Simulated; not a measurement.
Be2B under pressure: fit and missing row

Be2B, Fm-3m, a = 4.569 Å. The structure is a COD entry; whether it is the stable form wasn't checked. The program: PBE, PAW, 420 eV, Γ-centred 16×16×16 mesh on 3 atoms, Gaussian smearing 0.10 eV; no spin polarisation. Cell and atoms are relaxed at each pressure, and no other structure is tried, so the rows at high pressure may lie past a change of phase.

```
V (Å³/atom) P (GPa)
      6.529    40.00
      7.098    20.00
      7.471    10.05
          ?     5.05
      7.842     2.01
      7.949     0.00
      8.061    -2.00
```

Task: Take V0 = 7.949 Å³/atom, fit the third-order Birch–Murnaghan form to the other rows, and predict the missing volume.

Result: With the Eulerian strain f = ½[(V0/V)^(2/3) − 1] and y = P/[3f(1 + 2f)^(5/2)], the form is the line y = B0 + 1.5 B0 (B0′ − 4) f. Rows (f, y): 0.07009, 137.0; 0.03921, 140.8; 0.02111, 143.1; 0.00454, 144.3; -0.00464, 147.1. Means f = 0.02606, y = 142.46; Σ(Δf)² = 0.003542, ΣΔfΔy = -0.4474; the slope is their ratio. y = 145.8 − 126.3 f GPa, so B0 = 145.8 GPa and B0′ = 4 + 2 × (-126.3)/(3 × 145.8) = 3.42. P = 5.05 GPa is met at f = 0.01104 (y = 144.41), so V = V0 (1 + 2f)^(−3/2) = 7.693 Å³/atom. The run gave 7.693 Å³/atom, the same to the digits shown.

Time and hardware: 7 of the runs behind this (inputs of 3 atoms) took 2 to 12 s of wall time each (median 3.4 s), on 1 to 2 threads of Intel Xeon at 2.5 GHz (Skylake/Cascade Lake), where recorded. Of these: PBE cell relaxation, 12 s on 2 threads. Some hosts were shared, and the program was a development build.
